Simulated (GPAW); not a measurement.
As:

```
As
1.0
     1.88080    1.08588    3.51406
    -1.88080    1.08588    3.51406
     0.00000   -2.17176    3.51406
As
2
Direct
  0.22600 0.22600 0.22600
  0.77400 0.77400 0.77400
```

```yaml
Program: GPAW 26.7.0
Task: relaxation of cell and atoms
Functional: revTPSS
Dispersion: D3(BJ)
Potentials_or_basis: GPAW PAW data sets (gpaw-data 1.2.1)
Cutoff: 600 eV
Basis: pw
k_mesh: 6 × 6 × 6
Occupations: fermi-dirac, width 0.05 eV
Spin: no spin polarisation
```

At the start: pressure -2.8 GPa; volume 21.53 Å³/atom.

Question: How do energy, volume and symmetry change on relaxing?

Answer: Over 28 steps the energy falls by 24.2 meV/atom and the volume is 19.94 Å³/atom (-7.4 %); space group R-3m (No. 166, to 0.05 Å).

Step by step:
```
step  energy change (eV)  largest force (eV/Å)  pressure (GPa)  volume (Å³)
   1              0.0000                0.2596           -2.85        43.06
   2             -0.0056                0.2501           -2.56        42.81
   3             -0.0148                0.2302           -2.01        42.35
   4             -0.0248                0.2069           -1.31        41.73
   5             -0.0340                0.1913           -0.64        41.03
   6             -0.0415                0.1331            0.02        40.32
   7             -0.0450                0.0187            0.62        39.70
   8             -0.0446                0.1030            0.99        39.24
   9             -0.0448                0.1008            0.95        39.26
  10             -0.0452                0.0965            0.89        39.30
  11             -0.0458                0.0902            0.79        39.35
  12             -0.0465                0.0818            0.66        39.41
  13             -0.0471                0.0716            0.52        39.49
  14             -0.0477                0.0597            0.37        39.57
  15             -0.0481                0.0463            0.21        39.67
  16             -0.0484                0.0304            0.05        39.77
  17             -0.0485                0.0119           -0.09        39.87
  18             -0.0484                0.0087           -0.19        39.97
  19             -0.0484                0.0089           -0.19        39.96
  20             -0.0484                0.0092           -0.18        39.96
  21             -0.0484                0.0095           -0.17        39.96
  22             -0.0484                0.0100           -0.16        39.95
  23             -0.0484                0.0105           -0.15        39.94
  24             -0.0484                0.0111           -0.13        39.93
  25             -0.0484                0.0116           -0.12        39.92
  26             -0.0484                0.0121           -0.10        39.91
  27             -0.0484                0.0125           -0.08        39.90
  28             -0.0485                0.0125           -0.05        39.88
```

Final structure:
```
As
1.0
     1.86048    1.07415    3.32622
    -1.86048    1.07415    3.32622
     0.00000   -2.14829    3.32622
As
2
Direct
  0.23080 0.23080 0.23080
  0.76920 0.76920 0.76920
```

Caveat: the real-space grid changes only in steps as the cell moves; the PAW data sets were made with another functional, which shifts forces and pressure a little; pairwise dispersion overbinds metals, which lowers pressure and volume.

The revTPSS+D3(BJ) cell relaxation behind this (2 atoms in its input) took 26 min of wall time on one thread of Intel Xeon at 2.7 GHz. The host was shared, so the time is rough.
